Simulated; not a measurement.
The system is GaN.

```xyz
4
Lattice="3.1800 0.0000 0.0000 -1.5900 2.7540 0.0000 0.0000 0.0000 5.1660" Properties=species:S:1:pos:R:3 pbc="T T T"
Ga    1.5900    0.9180    2.5830
Ga    0.0000    1.8360    0.0000
N     1.5900    0.9180    4.5203
N     0.0000    1.8360    1.9373
```

Base run:

```yaml
Program: an electronic-structure code
Functional: PBE
Potentials_or_basis: all-electron LAPW, scalar-relativistic
Cutoff: 428 eV
Density_cutoff: 1713 eV
Basis_error_allowed: 0.001 eV/atom
k_mesh: 10 × 10 × 5
Occupations: fermi-dirac, width 0.05 eV
Spin: no spin polarisation
```

Its results: band gap on the k mesh 1.98 eV, direct; pressure 7.2 GPa; largest force 0.136 eV/Å.

Problem. After a change of settings the same cell gave: band gap on the k mesh 1.92 eV, direct; pressure 1.0 GPa; largest force 0.133 eV/Å. Which change was it?
A. functional from PBE to r2SCAN; basis error allowed from 0.001 eV/atom to 0.002 eV/atom
B. functional from PBE to PBEsol
C. basis error allowed from 0.001 eV/atom to 0.002 eV/atom
D. functional from PBE to LDA; basis error allowed from 0.001 eV/atom to 0.002 eV/atom

Solution. B.

PBEsol binds more tightly than PBE, so the same cell stands under less pressure.

Caveats: an odd mesh through Γ misses points on the zone boundary, where band edges often lie.

Not every run made on this cell is shown here.

Timing: 7 timed runs behind this (inputs of 4 atoms) took 33 to 52 s of wall time each (median 38 s), on 2 threads of various AMD EPYC, Arm Neoverse and Intel Xeon processors. For example: PBE single point, 33 s; PBE band structure, 35 s; r2SCAN band structure, 39 s; PBEsol single point, 49 s. This isn't a like-for-like benchmark. The hosts were shared, so the times are rough. The program was a development build.
